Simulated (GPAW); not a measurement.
# SrHg (Pm-3m) in GPAW: convergence with plane-wave cutoff (eV)

Aim: find how far plane-wave cutoff (eV) must go before the results for SrHg settle, at PBE. This setting moves, with any that are tied to it; all else stays.

Everything below comes from runs of GPAW 26.7.0. Logs are shortened: lines on timing, memory, paths and dates and some standing lists are left out, and cuts for length are marked. The log counts tension as positive stress, the text compression.

**1. The structure**

The structure is cubic, space group Pm-3m (No. 221). The conventional cell has a = 3.955 Å, b = 3.955 Å, c = 3.955 Å, α = 90.00°, β = 90.00°, γ = 90.00°. Hg (site symmetry m-3m) has 8 Sr at 3.43 Å as nearest neighbours. Sr (site symmetry m-3m) is surrounded by 8 Hg at 3.43 Å.

**2. With plane-wave cutoff (eV) 200**

File run.py:

```python
from ase import Atoms
from ase.dft.bandgap import bandgap
from ase.io import write
from ase.units import GPa
from gpaw import GPAW, PW

atoms = Atoms(['Hg', 'Sr'],
              cell=[[3.955, 0.0, 0.0],
                    [0.0, 3.955, 0.0],
                    [0.0, 0.0, 3.955]],
              scaled_positions=[[0.0, 0.0, 0.0],
                                [0.5, 0.5, 0.5]],
              pbc=True)

calc = GPAW(mode=PW(200),
            xc='PBE',
            kpts={'size': (7, 7, 7), 'gamma': True},
            occupations={'name': 'fermi-dirac', 'width': 0.05},
            nbands=20,
            convergence={'density': 1e-05, 'energy': 1e-05},
            maxiter=100,
            txt='gpaw.txt')
atoms.calc = calc
energy = atoms.get_potential_energy()
forces = atoms.get_forces()
stress = atoms.get_stress()
calc.write('gs.gpw')
write('result.traj', atoms)
print(f'Energy: {energy:.6f} eV')
print('Forces (eV/A):')
print(forces.round(4))
print('Stress (GPa):', (stress / GPa).round(3))
print('Fermi level:', round(calc.get_fermi_level(), 4), 'eV')
print(f'Gap: {bandgap(calc)[0]:.4f} eV, direct: {bandgap(calc, direct=True)[0]:.4f} eV')
```

Potentials or basis: GPAW PAW data sets (gpaw-data 1.2.1), pw.

The run is started by

```bash
$ OMP_NUM_THREADS=1 python run.py
```

gpaw.txt:

```text
__  _  _
 | _ |_)|_||  |
 |__||  | ||/\| - 26.7.0

Input parameters:
  mode=PW(ecut=200.0),
  convergence={'density': 1e-05, 'energy': 1e-05},
  kpts=MonkhorstPack(size=(7, 7, 7), gamma=True),
  maxiter=100,
  nbands=20,
  occupations=Occupations(name='fermi-dirac', width=0.05),
  xc=XC(name='PBE')

Diagonalizing LCAO Hamiltonian
Converting LCAO to pw mode
   .---------.
  /|         |
 * |         |
 | |   Sr    |
 | |         |
 | .---------.
 |/         /
 Hg--------*

Atoms  # Å, Bohr magnetons
|   | symbol |        x |        y |        z |    initial magnetic moments |
|---|--------|----------|----------|----------|-----------------------------|
| 0 |     Hg | 0.000000 | 0.000000 | 0.000000 | ( 0.0000,  0.0000,  0.0000) |
| 1 |     Sr | 1.977500 | 1.977500 | 1.977500 | ( 0.0000,  0.0000,  0.0000) |

Unit cell  # Å
| periodic |        x |        y |        z |  lengths |    angles |
|----------|----------|----------|----------|----------|-----------|
|      yes | 3.955000 | 0.000000 | 0.000000 | 3.955000 | 90.000000 |
|      yes | 0.000000 | 3.955000 | 0.000000 | 3.955000 | 90.000000 |
|      yes | 0.000000 | 0.000000 | 3.955000 | 3.955000 | 90.000000 |

Number of symmetries: 48
Symmetry operations  # r_c * U_cc + t_c -> r_c
|    | kind |            matrix            |
|----|------|------------------------------|
|  0 |  E   |  1, 0, 0,  0, 1, 0,  0, 0, 1 |
|  1 |  σ   |  1, 0, 0,  0, 1, 0,  0, 0,-1 |
|  2 |  σ   |  1, 0, 0,  0, 0, 1,  0, 1, 0 |
|  3 |  C4  |  1, 0, 0,  0, 0, 1,  0,-1, 0 |
|  4 |  C4  |  1, 0, 0,  0, 0,-1,  0, 1, 0 |
|  5 |  σ   |  1, 0, 0,  0, 0,-1,  0,-1, 0 |
|  6 |  σ   |  1, 0, 0,  0,-1, 0,  0, 0, 1 |
|  7 |  C2  |  1, 0, 0,  0,-1, 0,  0, 0,-1 |
|  8 |  σ   |  0, 1, 0,  1, 0, 0,  0, 0, 1 |
|  9 |  C2  |  0, 1, 0,  1, 0, 0,  0, 0,-1 |
| 10 |  C3  |  0, 1, 0,  0, 0, 1,  1, 0, 0 |
| 11 |  S6  |  0, 1, 0,  0, 0, 1, -1, 0, 0 |
| 12 |  S6  |  0, 1, 0,  0, 0,-1,  1, 0, 0 |
| 13 |  C3  |  0, 1, 0,  0, 0,-1, -1, 0, 0 |
| 14 |  C4  |  0, 1, 0, -1, 0, 0,  0, 0, 1 |
| 15 |  S4  |  0, 1, 0, -1, 0, 0,  0, 0,-1 |
| 16 |  C3  |  0, 0, 1,  1, 0, 0,  0, 1, 0 |
| 17 |  S6  |  0, 0, 1,  1, 0, 0,  0,-1, 0 |
| 18 |  σ   |  0, 0, 1,  0, 1, 0,  1, 0, 0 |
| 19 |  C4  |  0, 0, 1,  0, 1, 0, -1, 0, 0 |
| 20 |  C2  |  0, 0, 1,  0,-1, 0,  1, 0, 0 |
| 21 |  S4  |  0, 0, 1,  0,-1, 0, -1, 0, 0 |
| 22 |  S6  |  0, 0, 1, -1, 0, 0,  0, 1, 0 |
| 23 |  C3  |  0, 0, 1, -1, 0, 0,  0,-1, 0 |
| 24 |  S6  |  0, 0,-1,  1, 0, 0,  0, 1, 0 |
| 25 |  C3  |  0, 0,-1,  1, 0, 0,  0,-1, 0 |
| 26 |  C4  |  0, 0,-1,  0, 1, 0,  1, 0, 0 |
| 27 |  σ   |  0, 0,-1,  0, 1, 0, -1, 0, 0 |
| 28 |  S4  |  0, 0,-1,  0,-1, 0,  1, 0, 0 |
| 29 |  C2  |  0, 0,-1,  0,-1, 0, -1, 0, 0 |
| 30 |  C3  |  0, 0,-1, -1, 0, 0,  0, 1, 0 |
| 31 |  S6  |  0, 0,-1, -1, 0, 0,  0,-1, 0 |
| 32 |  C4  |  0,-1, 0,  1, 0, 0,  0, 0, 1 |
| 33 |  S4  |  0,-1, 0,  1, 0, 0,  0, 0,-1 |
| 34 |  S6  |  0,-1, 0,  0, 0, 1,  1, 0, 0 |
| 35 |  C3  |  0,-1, 0,  0, 0, 1, -1, 0, 0 |
| 36 |  C3  |  0,-1, 0,  0, 0,-1,  1, 0, 0 |
| 37 |  S6  |  0,-1, 0,  0, 0,-1, -1, 0, 0 |
| 38 |  σ   |  0,-1, 0, -1, 0, 0,  0, 0, 1 |
| 39 |  C2  |  0,-1, 0, -1, 0, 0,  0, 0,-1 |
| 40 |  σ   | -1, 0, 0,  0, 1, 0,  0, 0, 1 |
| 41 |  C2  | -1, 0, 0,  0, 1, 0,  0, 0,-1 |
| 42 |  C2  | -1, 0, 0,  0, 0, 1,  0, 1, 0 |
| 43 |  S4  | -1, 0, 0,  0, 0, 1,  0,-1, 0 |
| 44 |  S4  | -1, 0, 0,  0, 0,-1,  0, 1, 0 |
| 45 |  C2  | -1, 0, 0,  0, 0,-1,  0,-1, 0 |
| 46 |  C2  | -1, 0, 0,  0,-1, 0,  0, 0, 1 |
| 47 |  i   | -1, 0, 0,  0,-1, 0,  0, 0,-1 |

BZ-sampling:
  Number of BZ points: 343
  Number of IBZ points: 20

  Monkhorst-Pack size: [7, 7, 7]
  Monkhorst-Pack shift: [0, 0, 0]

K-points  # in reciprocal-cell coordinates
|     |                                coordinates |     weight |
|-----|--------------------------------------------|------------|
|   0 | (  0.00000000,   0.00000000,   0.00000000) | 0.00291545 |
|   1 | (  0.14285714,   0.00000000,   0.00000000) | 0.01749271 |
|   2 | (  0.14285714,   0.14285714,   0.00000000) | 0.03498542 |
|   3 | (  0.14285714,   0.14285714,   0.14285714) | 0.02332362 |
|   4 | (  0.28571429,   0.00000000,   0.00000000) | 0.01749271 |
|   5 | (  0.28571429,   0.14285714,   0.00000000) | 0.06997085 |
|   6 | (  0.28571429,   0.14285714,   0.14285714) | 0.06997085 |
|   7 | (  0.28571429,   0.28571429,   0.00000000) | 0.03498542 |
|   8 | (  0.28571429,   0.28571429,   0.14285714) | 0.06997085 |
|   9 | (  0.28571429,   0.28571429,   0.28571429) | 0.02332362 |
| ... |                                            |            |
|  19 | (  0.42857143,   0.42857143,   0.42857143) | 0.02332362 |

Plane wave coefficients: 413
Cutoff: 200.0 eV

Spin-components: 1 (collinear spins)
Bands:           20
Projectors:      11
Spin-degeneracy: 2
Datatype:        complex128

Parallelization:
  kpt:    1
  domain: 1
  band:   1

Density:
  Valence electrons: 28.0
  Components: 1
  Grid points: [14 14 14]
  Charge: 0.0  # |e|

Potential:
  Grid points: [14 14 14]

species:
  Hg:
    name:    Mercury
    Z:       80.0
    valence: 18
    core:    62
    charge:  0.0  # [|e|]
    compensation charges:
      type: gauss
      rc: 0.41  # [Å]
      lmax: 2
    cutoffs:
      filter: 2.17  # [Å]
      core: 2.06  # [Å]
    projectors
    | kind |    occ | energy [eV] | rcut [Å] |
    |------|--------|-------------|----------|
    |   6s |  2.000 |      -6.783 |    1.307 |
    |   5p |  6.000 |     -66.572 |    1.291 |
    |   6p |  0.000 |      -1.056 |    1.291 |
    |   5d | 10.000 |      -9.891 |    1.302 |
    |    s |        |      20.429 |    1.307 |
    |    d |        |      17.320 |    1.302 |

    Using partial waves for Hg as LCAO basis

  Sr:
    name:    Strontium
    Z:       38.0
    valence: 10
    core:    28
    charge:  0.0  # [|e|]
    compensation charges:
      type: gauss
      rc: 0.40  # [Å]
      lmax: 2
    cutoffs:
      filter: 2.39  # [Å]
      core: 1.85  # [Å]
    projectors
    | kind |    occ | energy [eV] | rcut [Å] |
    |------|--------|-------------|----------|
    |   4s |  2.000 |     -40.883 |    1.291 |
    |   5s |  2.000 |      -3.525 |    1.291 |
    |   4p |  6.000 |     -22.826 |    1.291 |
    |    p |        |       4.386 |    1.291 |
    |    d |        |       0.000 |    1.254 |

    Using partial waves for Sr as LCAO basis

Reference energy: -619652.548735  # eV

eigensolver:
  PPCG
  Converge bands: occupied
  niter=2

density mixing:
  MSR1-Mixer
  Pratt-step length: 0.05
  Maximum mixing coefficient: 0.75
  Old densities: 10
  SVD Regularization: 0.005
  Good broyden scale: 1.0
  Trust region scale: 1.0
  Backstep threshold: 4.0
  History deletion threshold: 6.0
  Fourier metric: weight=20.0, sigma=0.015

occupation numbers:
  Fermi-Dirac:
    width: 0.0500  # eV

poisson solver:
  ecut: 1600.0  # eV

xc functional:
[... 9 lines left out ...]
|iter     | |      energy | eigst |  dens |
|---------|-|-------------|-------|-------|
|iter:   1| |   -1.770324 | -0.36 |       |
|iter:   2| |   -1.704146 | -2.51 | -1.40 |
|iter:   3| |   -1.476586 | -2.18 | -1.45 |
|iter:   4| |   -1.476628 | -3.85 | -2.08 |
|iter:   5| |   -1.477493 | -4.73 | -2.36 |
|iter:   6| |   -1.477568 | -5.75 | -3.02 |
|iter:   7| |   -1.477570c| -6.75 | -3.86 |
|iter:   8| |   -1.477570c| -7.41c| -4.29 |
|iter:   9| |   -1.477570c| -7.84c| -5.04c|

Converged in 9 steps
Energy contributions relative to reference atoms: (reference = -619652.548735)

Energy contributions:
  Kinetic:          -8.871395
  Coulomb:          10.791659
  Zero:              1.667894
  External:          0.000000
  Xc:               -5.059268
  Entropy:          -0.012918
  Spinorbit:         0.000000
  ----------------------------
  Free energy:      -1.484029
  Extrapolated:     -1.477570

dipole moment: (-14.250707, -14.250707, -14.250707)  # |e|*Ang

Fermi level: 6.217
Eigenvalues  # (at kpt = [0.000, 0.000, 0.000])
| band index |      eig [eV] | occ [0-2] |
|------------|---------------|-----------|
|          0 |       -57.549 |     2.000 |
|        ... |               |           |
|          5 |       -11.463 |     2.000 |
|          6 |       -11.463 |     2.000 |
|          7 |        -1.007 |     2.000 |
|          8 |        -1.007 |     2.000 |
|          9 |        -0.661 |     2.000 |
|         10 |        -0.661 |     2.000 |
|         11 |        -0.661 |     2.000 |
|         12 |        -0.542 |     2.000 |
|         13 |         7.908 |     0.000 |
|         14 |         7.908 |     0.000 |
|         15 |        10.389 |     0.000 |
|         16 |        10.389 |     0.000 |
|         17 |        10.389 |     0.000 |
|         18 |        11.715 |     0.000 |
|         19 |        11.716 |     0.000 |

No gap
No difference between direct/indirect transitions

Forces  # eV/Ang
|        x |        y |        z |
|----------|----------|----------|
|  0.00000 | -0.00000 |  0.00000 |  # Hg   0
| -0.00000 | -0.00000 | -0.00000 |  # Sr   1

Stress tensor  # eV/Ang^3
|        x |        y |        z |
|----------|----------|----------|
| 0.012420 | 0.000000 | 0.000000 |
| 0.000000 | 0.012420 | 0.000000 |
| 0.000000 | 0.000000 | 0.012420 |

# Writing to gs.gpw (mode='')
```

stdout:

```text
Energy: -1.477570 eV
Forces (eV/A):
[[ 0. -0.  0.]
 [-0. -0. -0.]]
Stress (GPa): [1.99 1.99 1.99 0.   0.   0.  ]
Fermi level: 6.2171 eV
Gap: 0.0000 eV, direct: 0.0000 eV
```

It took 4.6 s on 1 thread of Arm Neoverse V1, shared host; peak memory 0.12 GiB.

Results:

* Free energy: -1.4840 eV
* Pressure: -2.0 GPa
* Band gap on the k mesh: none (metal or under the smearing width)

**3. With plane-wave cutoff (eV) 250**

Changes to run.py since step 2:

```diff
@@ -14,3 +14,3 @@
 
-calc = GPAW(mode=PW(200),
+calc = GPAW(mode=PW(250),
             xc='PBE',
```

Potentials or basis: GPAW PAW data sets (gpaw-data 1.2.1), pw.

The run is started by

```bash
$ OMP_NUM_THREADS=1 python run.py
```

Wall time 5.6 s (1 thread of Arm Neoverse V1, shared host); peak memory 0.13 GiB.

What came out:

```
Free energy            : -2.2226 eV
Pressure               : -5.5 GPa
Band gap on the k mesh : none (metal or under the smearing width)
```

**4. With plane-wave cutoff (eV) 300**

Changes to run.py since step 3:

```diff
@@ -14,3 +14,3 @@
 
-calc = GPAW(mode=PW(250),
+calc = GPAW(mode=PW(300),
             xc='PBE',
```

The run is started by

```bash
$ OMP_NUM_THREADS=1 python run.py
```

Wall time 5.9 s (1 thread of Arm Neoverse V1, shared host); peak memory 0.13 GiB.

Results:

```yaml
Free_energy: -2.9848 eV
Pressure: -4.3 GPa
Band_gap_on_the_k_mesh: none (metal or under the smearing width)
```

**5. With plane-wave cutoff (eV) 350**

Changes to run.py since step 4:

```diff
@@ -14,3 +14,3 @@
 
-calc = GPAW(mode=PW(300),
+calc = GPAW(mode=PW(350),
             xc='PBE',
```

The run is started by

```bash
$ OMP_NUM_THREADS=1 python run.py
```

It took 9 s on 1 thread of Arm Neoverse V1, shared host; peak memory 0.13 GiB.

What came out:

| Property | Result |
| --- | --- |
| Free energy | -3.4075 eV |
| Pressure | -1.1 GPa |
| Band gap on the k mesh | none (metal or under the smearing width) |

**6. With plane-wave cutoff (eV) 400**

Changes to run.py since step 5:

```diff
@@ -14,3 +14,3 @@
 
-calc = GPAW(mode=PW(350),
+calc = GPAW(mode=PW(400),
             xc='PBE',
```

Potentials or basis: GPAW PAW data sets (gpaw-data 1.2.1), pw.

The run is started by

```bash
$ OMP_NUM_THREADS=1 python run.py
```

It took 8.1 s on 1 thread of Arm Neoverse V1, shared host; peak memory 0.14 GiB.

Results:

| Quantity | Value |
| --- | --- |
| Free energy | -3.5670 eV |
| Pressure | 0.8 GPa |
| Band gap on the k mesh | none (metal or under the smearing width) |

**7. With plane-wave cutoff (eV) 500**

Changes to run.py since step 6:

```diff
@@ -14,3 +14,3 @@
 
-calc = GPAW(mode=PW(400),
+calc = GPAW(mode=PW(500),
             xc='PBE',
```

The run is started by

```bash
$ OMP_NUM_THREADS=1 python run.py
```

Run time: 13 s. Hardware: 1 thread of Arm Neoverse V1, shared host; peak memory 0.15 GiB.

It converged, with:

```yaml
Free_energy: -3.6315 eV
Pressure: 1.9 GPa
Band_gap_on_the_k_mesh: none (metal or under the smearing width)
```

**8. With plane-wave cutoff (eV) 600**

Changes to run.py since step 7:

```diff
@@ -14,3 +14,3 @@
 
-calc = GPAW(mode=PW(500),
+calc = GPAW(mode=PW(600),
             xc='PBE',
```

The run is started by

```bash
$ OMP_NUM_THREADS=1 python run.py
```

Wall time 16 s (1 thread of Arm Neoverse V1, shared host); peak memory 0.16 GiB.

It converged, with:

| Quantity | Value |
| --- | --- |
| Free energy | -3.6384 eV |
| Pressure | 2.0 GPa |
| Band gap on the k mesh | none (metal or under the smearing width) |

**9. With plane-wave cutoff (eV) 800**

Changes to run.py since step 8:

```diff
@@ -14,3 +14,3 @@
 
-calc = GPAW(mode=PW(600),
+calc = GPAW(mode=PW(800),
             xc='PBE',
```

Potentials or basis: GPAW PAW data sets (gpaw-data 1.2.1), pw.

The run is started by

```bash
$ OMP_NUM_THREADS=1 python run.py
```

It took 22 s on 1 thread of Arm Neoverse V1, shared host; peak memory 0.18 GiB.

Results (log left out):

```
Free energy            : -3.6409 eV
Pressure               : 2.0 GPa
Band gap on the k mesh : none (metal or under the smearing width)
```

**10. With plane-wave cutoff (eV) 1000**

Changes to run.py since step 9:

```diff
@@ -14,3 +14,3 @@
 
-calc = GPAW(mode=PW(800),
+calc = GPAW(mode=PW(1000),
             xc='PBE',
```

The run is started by

```bash
$ OMP_NUM_THREADS=1 python run.py
```

Wall time 30 s (1 thread of Arm Neoverse V1, shared host); peak memory 0.21 GiB.

Results (log left out):

```
Free energy            : -3.6410 eV
Pressure               : 2.0 GPa
Band gap on the k mesh : none (metal or under the smearing width)
```

**11. Result**

```tsv
plane-wave cutoff (eV)	energy less the tightest run, at zero smearing (meV/atom)	pressure (GPa)	SCF cycles	CPU time (s)	peak memory (GiB)
200	1078.67	-1.99	9	4.6	0.12
250	709.35	-5.51	10	5.6	0.13
300	328.13	-4.31	10	5.9	0.13
350	116.74	-1.14	10	9	0.13
400	36.98	0.83	10	8.1	0.14
500	4.75	1.90	10	13	0.15
600	1.28	2.00	10	16	0.16
800	0.05	2.03	10	22	0.18
1000	0.00	2.03	10	30	0.21
```

Against the tightest run, the energy stays within 1 meV/atom from 800 on; the pressure stays within 0.1 GPa from 600 on. The tightest run that finished is the yardstick and may itself not be fully converged.
